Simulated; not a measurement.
Input and command of a calculation (plane waves; scalar-relativistic PAW potentials unless the input names others):

```yaml
crystal:
  lattice:
    - [5.470093577, -3.24e-08, -0.0013946863]
    - [-3.24e-08, 5.4700937489, -0.0002542449]
    - [-1.6414857934, -0.5470928061, 1.7929633006]
  atoms:
    - { symbol: Ni, position: [0.0, 0.0, 0.0], spin: 0.74 }
    - { symbol: Ni, position: [0.2, 0.4, 0.0], spin: 0.74 }
    - { symbol: Ni, position: [0.4, 0.8, 0.0], spin: 0.74 }
    - { symbol: Ni, position: [0.6, 0.2, 0.0], spin: 0.74 }
    - { symbol: Ni, position: [0.8, 0.6, 0.0], spin: 0.74 }
basis:
  ecutwfc: 420
kpoints:
  mp_grid: { grid: [7, 7, 19] }
hamiltonian:
  xc: pbe
scf:
  max_iter: 100
output:
  forces: true
  eigenvalues: true
  stress: true
magnetization:
  spin_polarized: true
```

```bash
dft run input.yaml --threads 8 --pin off --max-ram 20480MiB --backend cpu --events-out ev --progress --plain --runs-dir out
```

Will this input run?

The program refuses it, because of no occupation method (scf.occupations: {"method": "gaussian", "width": 0.1} → not typed). With the sound run's settings it is accepted.

Abridged log:
```
Error: YAML parse error: `scf.occupations.method` is required: fixed only where the cell keeps a band gap throughout the run, explicit beside scf.occupations.values (under evaluate: without them), else a smearing such as fermi_dirac (scf.occupations.width is optional; its entry in the input reference gives the default)
```